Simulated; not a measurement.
**CdS with Sn replacing Cd: Gradients around a point defect**

Defect: Sn replacing Cd, neutral cell, 32 atoms; a supercell of CdS (wurtzite type, P6_3mc) built from a COD entry, with the ions relaxed around the defect (PBE).

```cif
data_Cd15SnS16
_symmetry_space_group_name_H-M 'P3m1'
_symmetry_Int_Tables_number 156
_cell_length_a 8.3000
_cell_length_b 8.3000
_cell_length_c 13.4740
_cell_angle_alpha 90.000
_cell_angle_beta 90.000
_cell_angle_gamma 120.000
loop_
_atom_site_label
_atom_site_type_symbol
_atom_site_symmetry_multiplicity
_atom_site_Wyckoff_symbol
_atom_site_fract_x
_atom_site_fract_y
_atom_site_fract_z
Sn Sn 1 a 0.0000 0.0000 0.0132
Cd2 Cd 1 a 0.0000 0.0000 0.4894
Cd3 Cd 3 d 0.0040 0.5020 0.9969
Cd4 Cd 3 d 0.9946 0.4973 0.5010
Cd9 Cd 3 d 0.1717 0.8283 0.2548
Cd10 Cd 3 d 0.1661 0.8339 0.7415
Cd15 Cd 1 c 0.6667 0.3333 0.2452
Cd16 Cd 1 c 0.6667 0.3333 0.7541
S17 S 1 a 0.0000 0.0000 0.2223
S18 S 1 a 0.0000 0.0000 0.6806
S19 S 3 d 0.0018 0.5009 0.1855
S20 S 3 d 0.9953 0.4976 0.6881
S25 S 3 d 0.1700 0.8300 0.4424
S26 S 3 d 0.1704 0.8296 0.9297
S31 S 1 c 0.6667 0.3333 0.4336
S32 S 1 c 0.6667 0.3333 0.9416
```

One atom of each set is listed.

The numbers come from a DFT calculation (PBE, plane waves and PAW, scalar-relativistic, 420 eV cutoff, Γ-centred 3×3×2 k-points, Fermi–Dirac smearing 0.01 eV).

Conventions: |V_zz| ≥ |V_yy| ≥ |V_xx|, η = (V_xx − V_yy)/V_zz, C_Q = eQV_zz/h.

Moments used: Q(33S) = -69.40 mb. A dash for C_Q marks nuclei without such a moment.

The last gradient column comes from a run on the pure host: its own cell of 4 atoms at the same lattice, PBE, 9×9×5 k-points, ions relaxed with PBE. Small differences can come from the two k-meshes.

(1) List the sites by distance from the defect with their parameters.

Results:

(1) The run is not spin-polarised.

```tsv
site	atoms alike	distance (Å)	V_zz (10²¹ V/m²)	η	C_Q (MHz)	V_zz (η) in the pure host
Sn	1	0.00	-2.48	0.00	–	Cd 0.29 (0.00)
S26	3	2.70	-1.43	0.06	2.40	-0.067 (0.00)
S17	1	2.82	-6.14	0.00	10.3	-0.067 (0.00)
Cd9	3	4.09	-2.44	0.30	–	0.29 (0.00)
Cd3	3	4.16	-1.23	0.81	–	0.29 (0.00)
Cd10	3	4.37	2.53	0.07	–	0.29 (0.00)
S18	1	4.48	-1.09	0.00	1.82	-0.067 (0.00)
S19	3	4.75	0.73	0.79	-1.23	-0.067 (0.00)
S32	1	4.89	-0.31	0.00	0.515	-0.067 (0.00)
Cd15	1	5.72	0.51	0.00	–	0.29 (0.00)
Cd16	1	5.93	-0.70	0.00	–	0.29 (0.00)
S20	3	6.03	-0.65	0.18	1.09	-0.067 (0.00)
Cd2	1	6.42	3.29	0.00	–	0.29 (0.00)
S31	1	7.42	0.39	0.00	-0.651	-0.067 (0.00)
Cd4	3	7.77	-0.43	0.79	–	0.29 (0.00)
```

The nearest sites are listed, then the nearest (where missing) and the farthest of each element, and those where the tensor moves most: 15 of 16 sites, with |V_zz| up to 1.12 on the others.

Against the pure host, among the host's own atoms, the gradient tensor moves most on S17 at 2.82 Å, by 6.08 along its most changed direction (V_zz from -0.067 to -6.14); on Cd4, the farthest listed (7.77 Å), it moves by 0.53. On S26, Cd9, Cd3, S19 and Cd4 the largest value lies along another axis than in the host, so the two V_zz can't be compared directly. On Cd16 and S31 the defect's part outweighs the host's, and V_zz turns sign along the same axis.

The impurity has 4 S at 2.70–2.82 Å. Its isomer shift, from the density at the nucleus and a line fitted to measured compounds (rms miss 0.12 mm/s), is 3.88 mm/s against SnO₂, with ΔE_Q = 0.21 mm/s.

The defect repeats with the cell of 32 atoms, so it feels its images. Cd3, S19, S32, Cd15, Cd16, S20 and Cd2 and others lie about as near to a second image as to the first, so V_zz and η there (zeros too) aren't those beside a lone defect. The relaxation keeps the site symmetry 3m of the start, so the impurity can move only along its axis; a start off the site could end lower. Without spin–orbit coupling (the program notes it for Cd and Sn) the gradients can shift by some per cent, and by up to a factor of two as the program warns. With a gap of 0.5 eV on this mesh, small gradients can still move by 0.1 × 10²¹ V/m² or more as the k-mesh gets denser.

Timing: of two timed runs behind this (inputs of 4 to 32 atoms), the shorter needed 51 s of wall time and the longer 8.2 min, on 1 to 4 threads of Arm Neoverse N1. Launch command of the longer: `dft run input.yaml --threads 4 --pin off --max-ram 8192MiB --backend cpu --events-out ev --progress --plain --runs-dir out`. The machines were shared, and the program was a development build.
